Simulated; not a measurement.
**Sn: frozen-core PAW against all-electron methods**

```
Sn
1.0
    -1.89465    1.89465    1.89465
     1.89465   -1.89465    1.89465
     1.89465    1.89465   -1.89465
Sn
1
Direct
  0.00000 0.00000 0.00000
```

Structure from Materials Project entry mp-7162 (possibly hypothetical), not relaxed further.

Spin–orbit coupling is left out, though it moves levels of the heavy atoms by tenths of an eV or more.

Levels of theory: DFT, r2SCAN, PAW with the program's default frozen-core files, scalar-relativistic; DFT, r2SCAN, all-electron PAW with datasets made for the crystal, scalar-relativistic; DFT, r2SCAN, all-electron LAPW, scalar-relativistic.

For PAW: a Γ-centred 14×14×14 k mesh, Fermi–Dirac smearing of 0.08 eV, cutoff 500 eV, no spin polarisation; the PAW files were made with PBE, and the program remakes their frozen cores for this functional. The crystal-made all-electron datasets (AE datasets) take a cutoff of 240 eV at this cell. LAPW targets a basis error of 0.5 meV/atom. The runs share mesh, smearing and spin set-up. Plane-wave (PAW) pressures include the program's estimate of the Pulay term.

Stress and pressure are positive in compression.

Levels count from the Fermi level.

| quantity | PAW | AE datasets | LAPW |
| --- | --- | --- | --- |
| pressure (GPa) | -0.53 | -0.51 | -0.52 |
| highest filled level at H (eV) | -0.575 | -0.575 | -0.575 |
| highest filled level at P (eV) | -1.519 | -1.521 | -1.521 |
| highest filled level at N (eV) | -4.669 | -4.670 | -4.670 |
| lowest empty level at N (eV) | 3.759 | 3.759 | 3.759 |

PAW's pressure differs from the LAPW value by about 0.01 GPa or less.

Timing: 3 timed runs behind this needed 12 to 14 s of wall time each, on one thread (processor not recorded). The program was a development build.
